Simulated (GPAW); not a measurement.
**HoSb: band structure with LDA**

Crystal: HoSb.

```xyz
2
Lattice="0.0000 3.0650 3.0650 3.0650 0.0000 3.0650 3.0650 3.0650 0.0000" Properties=species:S:1:pos:R:3 pbc="T T T"
Ho    0.0000    0.0000    0.0000
Sb    3.0650    3.0650    3.0650
```

```yaml
Program: GPAW 26.7.0
Task: band structure
Functional: LDA
Potentials_or_basis: the program's PAW data sets (release 1.2.1) made for this functional
Cutoff: 800 eV
Basis: pw
k_mesh: 5 × 5 × 5
Occupations: fermi-dirac, width 0.05 eV
Spin: collinear spin, ferromagnetic start, spin-orbit coupling
Starting_moments: "[4.0, 0.0] μB"
Maxiter: 150
Band_path: GXWKGLUWLK,UX
Band_points: 100
spin_axis_theta_degrees: 0
spin_axis_phi_degrees: 0
Soc_after_scf: second variation
```

```
Pressure                : -1.5 GPa
Band gap along the path : none (metal or under the smearing width)
Net moment              : 3.70 μB per cell
Site moments            : Ho +3.57; Sb +0.03 μB
```

Levels at the corners of the path, in eV from the Fermi level:
| point | band 34 | band 35 | band 36 | band 37 | band 38 | band 39 |
| --- | --- | --- | --- | --- | --- | --- |
| Γ | 0.23 | 0.83 | 1.03 | 1.65 | 1.80 | 1.80 |
| X | -0.09 | -0.03 | 0.02 | 0.12 | 0.15 | 0.28 |
| W | -0.43 | -0.27 | -0.11 | -0.01 | 0.16 | 0.25 |
| K | -0.33 | -0.28 | -0.11 | -0.01 | 0.14 | 0.25 |
| Γ | 0.23 | 0.83 | 1.03 | 1.65 | 1.80 | 1.80 |
| L | -0.45 | -0.28 | -0.13 | 0.00 | 0.13 | 0.24 |
| U | -0.45 | -0.24 | -0.11 | 0.02 | 0.16 | 0.31 |
| W | -0.43 | -0.27 | -0.11 | -0.01 | 0.16 | 0.25 |
| L | -0.45 | -0.28 | -0.13 | 0.00 | 0.13 | 0.24 |
| K | -0.33 | -0.28 | -0.11 | -0.01 | 0.14 | 0.25 |
| U | -0.45 | -0.24 | -0.11 | 0.02 | 0.16 | 0.31 |
| X | -0.09 | -0.03 | 0.02 | 0.12 | 0.15 | 0.28 |

Wall time 5 min on 1 thread of Arm Neoverse V2, on a shared host, peak memory 0.91 GiB.

Caveat: one-centre terms of the f shell are cut off; the magnetic or orbital state may not be the lowest; spin-orbit coupling was added after a scalar SCF, so levels and gaps hold it while energy, forces, pressure and moments don't; this program's spin-orbit splittings come out too wide for heavy elements; without U or exact exchange the f levels are misplaced, which can close gaps and shift moments and volumes. The state reached can hang on the start; a lower one may exist.
